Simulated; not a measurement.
# What settings do to one calculation: an added B started as a split pair with a B atom in zincblende BP, 17 atoms, charge +3

unnamed code (PAW, plane waves), atoms fixed. The base input:

```yaml
crystal:
  lattice:
    - [9.040378, 0.000000, 0.000000]
    - [0.000000, 4.520189, 0.000000]
    - [0.000000, 0.000000, 4.520189]
  atoms:
    - { symbol: B, position: [0.003409, 0.003993, 0.991374] }
    - { symbol: B, position: [0.497197, 0.997877, 0.004397] }
    - { symbol: B, position: [0.249933, 0.510111, 0.001973] }
    - { symbol: B, position: [0.753223, 0.496664, 0.004386] }
    - { symbol: B, position: [0.247935, 0.007484, 0.500460] }
    - { symbol: B, position: [0.749309, 0.001491, 0.500670] }
    - { symbol: B, position: [0.999602, 0.505177, 0.496710] }
    - { symbol: B, position: [0.426399, 0.349948, 0.499383] }
    - { symbol: B, position: [0.571039, 0.645290, 0.496610] }
    - { symbol: P, position: [0.126864, 0.250690, 0.246255] }
    - { symbol: P, position: [0.627312, 0.244024, 0.257207] }
    - { symbol: P, position: [0.374464, 0.746873, 0.251854] }
    - { symbol: P, position: [0.874543, 0.744625, 0.246788] }
    - { symbol: P, position: [0.375922, 0.254559, 0.750851] }
    - { symbol: P, position: [0.875480, 0.253500, 0.750294] }
    - { symbol: P, position: [0.125510, 0.753187, 0.753225] }
    - { symbol: P, position: [0.624310, 0.748912, 0.753153] }
kpoints:
  mp_grid: { grid: [2, 2, 2], shift: [0.5, 0.5, 0.5] }
hamiltonian:
  xc: pbesol
total_charge: 3
scf:
  occupations: { method: fermi_dirac, width: 0.01 }
output:
  forces: true
  eigenvalues: true
  populations: true
  charged_corrections: { epsilon: 11 }
```

Command:

```sh
dft run in.yaml --threads 8 --pin off --max-ram 13300MiB --runs-dir r --events-out ev --progress --plain
```

It converged in 7 iterations and 1.4 s of wall time on 8 threads of an EPYC 7R43 processor, on a host shared with other runs; peak host memory 0.53 GiB; largest force component 35.69 eV/Å. The cutoff was the default, 420 eV. The base isn't a converged reference: it has few k points, and its atoms are unrelaxed, some of them close together, so close that their PAW spheres overlap, which can drive the changes below. Each run below changes the keys shown and caps the iterations.

| run | changed | ending | iterations | free energy less the base (meV per atom) | rms change of forces (eV/Å) | change of pressure (GPa) | wall time (s, shared host) |
| --- | --- | --- | --- | --- | --- | --- | --- |
| 1 | max_iter 2 | not converged | – | – | – | – | – |
| 2 | xc rpbe, max_iter 50 | converged | 7 | other zero | 0.191 | – | 1 CPU |
| 3 | mixing algorithm msr1, ecutwfc 240 eV, dispersion rvv10, max_iter 80 | refused | – | – | – | – | – |
| 4 | mixing beta 0.1, n_extra_bands 60, dr2_threshold 1e-09, max_iter 60 | converged | 12 | 0.0 | 0.000 | – | 2.1 CPU |
| 5 | occupations gaussian, dispersion d3bj, max_iter 60 | converged | 7 | other zero | 0.002 | – | 1 CPU |
| 6 | width 0.03 eV, dispersion d3bjatm, max_iter 60 | converged | 7 | other zero | 0.002 | – | 1.1 CPU |
| 7 | occupations fixed, dr2_threshold 1e-05, max_iter 60 | converged | 7 | 0.0 | 0.000 | – | 0.9 CPU |
| 8 | ecutrho_ratio 1, max_iter 90, k points the single k point (½, ½, ½) | converged | 7 | 403.0 | 1.037 | – | 0.6 CPU |

«Other zero»: another functional, charge or dispersion term moves the zero of energy, so the difference says nothing of accuracy.

Q: Which changes leave the result alone, and which of the same physical model moves the forces most?

A: The forces move by under 0.002 eV/Å in runs 4, 7. Run 8 (ecutrho_ratio 1, max_iter 90, k points the single k point (½, ½, ½)) moves them most among the runs with the same functional, charge and dispersion term, by 1.037 eV/Å.

Q: Why did some runs give no result?

A: - run 1: did not converge after 2 iterations: dr2 = 2.21e-1 (threshold 1.00e-7), under the density mixer `msr1`, which `scf.mixing.algorithm: auto` chose by the deck's other keys (type `scf.mixing.algorithm: msr1` to keep it);
- run 3: inconsistent input (hamiltonian.dispersion, hamiltonian.xc): `dispersion: rvv10` has no transferable b for PBE exchange — Sabatini et al. (2013) fitted b=6.3 to rPW86, and the PBE refits of Peng & Perdew (2017) are task-dependent (b=6.6 S22 / b=10.0 layered). …
